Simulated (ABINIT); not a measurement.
Wanted: the native input for an ABINIT 10.8.3 (patched build) run.

| Item | Value |
| --- | --- |
| Task | band structure |
| Functional | LDA-VWN |
| Potentials or basis | PseudoDojo NC SR LDA v0.4.1 standard |
| Cutoff | 1116 eV |
| k mesh | 10 × 10 × 10 |
| Occupations | fermi-dirac, width 0.05 eV |
| Spin | no spin polarisation |

SiC (Moissanite 3C):

```
Si C
1.0
     0.00000    2.17900    2.17900
     2.17900    0.00000    2.17900
     2.17900    2.17900    0.00000
Si C
1 1
Direct
  0.00000 0.00000 0.00000
  0.75000 0.75000 0.75000
```

The input as run:

run.abi

```
# Datasets: ground state, then fixed potential
ndtset 2

# Pseudopotentials
pp_dirpath "./"
pseudos "Si.upf, C.upf"

# Structure
acell 5.8233258895 5.8233258895 5.8233258895
rprim
     0.0000000000     0.7071067812     0.7071067812
     0.7071067812     0.0000000000     0.7071067812
     0.7071067812     0.7071067812     0.0000000000
ntypat 2
znucl 14 6
natom 2
typat 1 2
xred
     0.0000000000     0.0000000000     0.0000000000
     0.7500000000     0.7500000000     0.7500000000

# Plane-wave basis
ecut 1115.666836 eV

# Exchange and correlation
ixc -1007

# Bands and occupations
occopt 3
tsmear 0.00183747

# SCF cycle
nstep 100

# Output
iomode 3
prtwf 0
prteig 0
prtebands 0
enunit 2
prtden1 1
prtvha1 1
prtvclmb1 1
prtpot1 1
prtelf1 1

# Dataset 1
kptopt1 1
ngkpt1 10 10 10
nshiftk1 1
shiftk1 0.0 0.0 0.0
nband1 8
tolvrs1 1.0e-10

# Dataset 2: bands along G-X-W-K-G-L-U-W-L-K
iscf2 -2
getden2 1
nband2 12
nbdbuf2 2
tolwfr2 1.0e-12
kptopt2 -9
ndivsm2 6
prteig2 1
prtvol2 -3
kptbounds2
     0.0000000000     0.0000000000     0.0000000000
     0.5000000000     0.0000000000     0.5000000000
     0.5000000000     0.2500000000     0.7500000000
     0.3750000000     0.3750000000     0.7500000000
     0.0000000000     0.0000000000     0.0000000000
     0.5000000000     0.5000000000     0.5000000000
     0.6250000000     0.2500000000     0.6250000000
     0.5000000000     0.2500000000     0.7500000000
     0.5000000000     0.5000000000     0.5000000000
     0.3750000000     0.3750000000     0.7500000000
```

Potentials or basis: PseudoDojo NC SR LDA v0.4.1 standard.

Launch:

```bash
$ abinit run.abi > log 2>&1
```

Results of the run:

```yaml
Pressure: -5.1 GPa
Band_gap_on_the_k_mesh: 1.33 eV, indirect (least direct gap 4.53 eV)
Band_gap_along_the_path: 1.33 eV, indirect (least direct gap 4.53 eV)
Valence_electrons_inside_the_program's_atomic_spheres: Si 1.93; C 4.20
```

Wall time 57 s on 1 thread of Arm Neoverse V1, with other jobs on the host, peak memory 0.11 GiB.
